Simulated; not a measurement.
## What moves the field gradients of Na₂Al₂B₂O₇?

Cell of run 1: a measured structure from the Crystallography Open Database (COD), atoms as given.

Space group P-31c (No. 163); a = 4.8113, c = 15.2781 Å, γ = 120.00°.

| site | Wyckoff | site symmetry | x | y | z |
| --- | --- | --- | --- | --- | --- |
| Na1 | 2b | -3.. | 0.0000 | 0.0000 | 0.0000 |
| Na3 | 2a | 3.2 | 0.0000 | 0.0000 | 0.2500 |
| Al | 4f | 3.. | 0.3333 | 0.6667 | 0.6374 |
| B | 4f | 3.. | 0.3333 | 0.6667 | 0.0978 |
| O13 | 12i | 1 | 0.9704 | 0.6087 | 0.8916 |
| O25 | 2d | 3.2 | 0.6667 | 0.3333 | 0.2500 |

One atom of each set is listed.

Relaxed positions (PBE, cell held):

Na1 (0.0000, 0.0000, 0.0000)
Na3 (0.0000, 0.0000, 0.2500)
Al (0.3333, 0.6667, 0.6372)
B (0.3333, 0.6667, 0.1024)
O13 (0.9598, 0.6121, 0.8976)
O25 (0.6667, 0.3333, 0.2500)

All runs are DFT with the program (plane waves and PAW, scalar-relativistic unless spin–orbit coupling is named, Γ-centred meshes, Fermi–Dirac smearing where given) in this cell.

Run 1: PBE, atoms as given; 420 eV, 5×5×2 k-points, smearing 0.02 eV.
Run 2: PBE, atoms relaxed; 420 eV, 5×5×2 k-points, smearing 0.02 eV.
Run 3: r2SCAN, at the relaxed atoms; 500 eV, 5×5×2 k-points, smearing 0.02 eV.

```csv
run,Al V_zz (η),O13 V_zz (η),O25 V_zz (η)
1,0.82 (0.00),7.31 (0.67),2.79 (0.00)
2,?,?,?
3,-0.39 (0.00),6.60 (0.73),2.93 (0.00)
```

V_zz in 10²¹ V/m²; 3 of the 6 sets of like atoms are followed.

Q: Estimate the row of run 2.

A: Al: -0.38 (0.00); O13: 6.57 (0.70); O25: 3.27 (0.00). It lies nearest to run 3, from whose tensors on these sites it differs by 0.34 at most (largest principal value of the difference, on O25). Taken one at a time, the positions of the atoms (as given or relaxed) move the tensors on these sites by up to 2.18 (largest principal value of the change, on O13), the functional (r2SCAN with its higher cutoff) by 0.34 (O25).

The database entry as given showed forces above 3 eV/Å or a pressure above 30 GPa, though relaxing it moves no atom far. With these PAW files V_zz is typically within 2 to 3 % of all-electron values, but misses above 10 % occur on Al. In run 1 the atoms aren't at the calculated equilibrium (largest force 3.4 eV/Å). The cell isn't the equilibrium one in run 1 (calculated pressure 6 GPa), and the entry's cell may itself be off.

Time and hardware: 3 timed runs behind this (inputs of 26 atoms) took 27 s to 1.7 min of wall time each, on one thread of Arm Neoverse V2. Launch command: `dft run input.yaml --threads 1 --pin off --max-ram 2560MiB --backend cpu --events-out ev --progress --plain --runs-dir out`. The hosts were shared, and the program was a development build.
